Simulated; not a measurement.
The system is NbIr.

```xyz
2
Lattice="2.8503 0.0000 0.0000 0.0000 2.8503 0.0000 0.0000 0.0000 3.8610" Properties=species:S:1:pos:R:3 pbc="T T T"
Ir    0.0000    0.0000    0.0000
Nb    1.4252    1.4252    1.9305
```

- Program: an electronic-structure code
- Task: relaxation of cell and atoms
- Functional: revPBE
- Potentials or basis: built-in PAW
- Cutoff: 420 eV (not typed: the program's choice for these potentials)
- k mesh: 9 × 9 × 7
- Occupations: fermi-dirac, width 0.05 eV
- Spin: no spin polarisation

At the start: volume 15.68 Å³/atom.

How do energy, volume and symmetry change on relaxing?

It ends after 4 steps and the volume is 16.20 Å³/atom (+3.3 %); space group P4/mmm (No. 123, to 0.05 Å).

Step by step:
| step | energy change (eV) | largest force (eV/Å) | volume (Å³) |
| --- | --- | --- | --- |
| 1 | 0.0000 | 0.0000 | 31.37 |
| 2 | -0.0276 | 0.0000 | 32.54 |
| 3 | -0.0282 | 0.0000 | 32.41 |
| 4 | -0.0285 | 0.0000 | 32.41 |

Final structure:
```
CELL_PARAMETERS angstrom
2.87543 0.00000 0.00000
0.00000 2.87543 0.00000
0.00000 0.00000 3.91933
ATOMIC_POSITIONS crystal
Ir 0.00000 0.00000 0.00000
Nb 0.50000 0.50000 0.50000
```

Caveat: the plane-wave basis is chosen anew once the cell has moved, so the energies of steps on either side of that aren't comparable; the PAW data sets come from PBE, with cores solved anew for the run's functional, which leaves a small shift of forces and pressure.

Run time: the revPBE cell relaxation behind this (2 atoms in its input) took 6 s (wall time) on 2 threads of Arm Neoverse V1, with a peak memory of 0.34 GiB. Command: `dft run input.yaml --threads 2 --pin off --max-ram 5632MiB --backend cpu --events-out ev --progress --plain --runs-dir out`. The host was shared with other jobs. The program was a development build.
